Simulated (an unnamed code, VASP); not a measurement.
This is a calculation of HfN for VASP 6.6.1.

The input INCAR:

```
PREC = Accurate
ENCUT = 520
EDIFF = 1E-7
ISMEAR = -1
SIGMA = 0.05
LREAL = False
LASPH = True
NELM = 60
ALGO = Normal
ISIF = 2
LWAVE = False
LCHARG = False
GGA = PE
NBANDS = 23
```

KPOINTS

```
regular mesh
0
Gamma
  10 10 5
```

POSCAR

```
HfN
1.0
    3.1953728034      0.0000000000      0.0000000000
   -1.5976864018      2.7672740223      0.0000000000
    0.0000000000      0.0000000000      5.5230058234
Hf N
2 2
Direct
    0.3333333333      0.6666666667      0.2500000000
    0.6666666667      0.3333333333      0.7500000000
    0.0000000000      0.0000000000      0.5000000000
    0.0000000000      0.0000000000      0.0000000000
```

Potentials or basis: VASP PAW PBE potentials, release 64 (Hf_pv, N).

Launch:

```console
$ cat potpaw_PBE.64/Hf_pv/POTCAR potpaw_PBE.64/N/POTCAR > POTCAR
$ mpirun -np 1 vasp_std > vasp.out
```

Set up the same calculation for the unnamed code. Potentials there: unnamed-code PAW.

As run (the cutoff follows the program's own potentials):

The input input.yaml:

```yaml
crystal:
  lattice:
    - [3.1953728034, 0.0, 0.0]
    - [-1.5976864018, 2.7672740223, 0.0]
    - [0.0, 0.0, 5.5230058234]
  atoms:
    - { symbol: Hf, position: [0.3333333333, 0.6666666667, 0.25] }
    - { symbol: Hf, position: [0.6666666667, 0.3333333333, 0.75] }
    - { symbol: "N", position: [0.0, 0.0, 0.5] }
    - { symbol: "N", position: [0.0, 0.0, 0.0] }
hamiltonian:
  xc: pbe
  pseudopotentials: { kind: paw }
kpoints:
  mp_grid: { grid: [10, 10, 5] }
scf:
  occupations: { method: fermi_dirac, width: 0.05 }
output:
  forces: true
  stress: true
  eigenvalues: true
```

Potentials or basis: unnamed-code PAW.

The run is started by

```bash
$ dft run input.yaml --threads 2 --pin off --max-ram 5120MiB --backend cpu --events-out ev --progress --plain --runs-dir out
```

Both were run:

|  | VASP | unnamed code | unnamed code less VASP |
| --- | --- | --- | --- |
| gap on the k mesh at the Fermi level (eV) | none | none | - |
| pressure (GPa) | -10.7 | -8.6 | +2.11 |
| largest component of the traceless stress (GPa) | 0.12 | 0.18 | +0.062 |

A gap of «none» marks a metal or a gap that the smearing closes. The two sets of potentials don't hold the same shells in valence.

Caveats: the pressure holds a Pulay correction of +0.4 GPa for the finite cutoff (unnamed code). Spin-orbit coupling is left out, which matters for the levels of Hf.

How long it took:

- unnamed code: 3 s of wall time on 2 threads of an Intel Xeon at 2.7 GHz, started by `dft run input.yaml --threads 2 --pin off --max-ram 5120MiB --backend cpu --events-out ev --progress --plain --runs-dir out`.

Each time is that of a single run on a host shared with other jobs, which can slow it. A time includes anything else that the run computed. The unnamed code was a development build. These times show the scale of the cost.
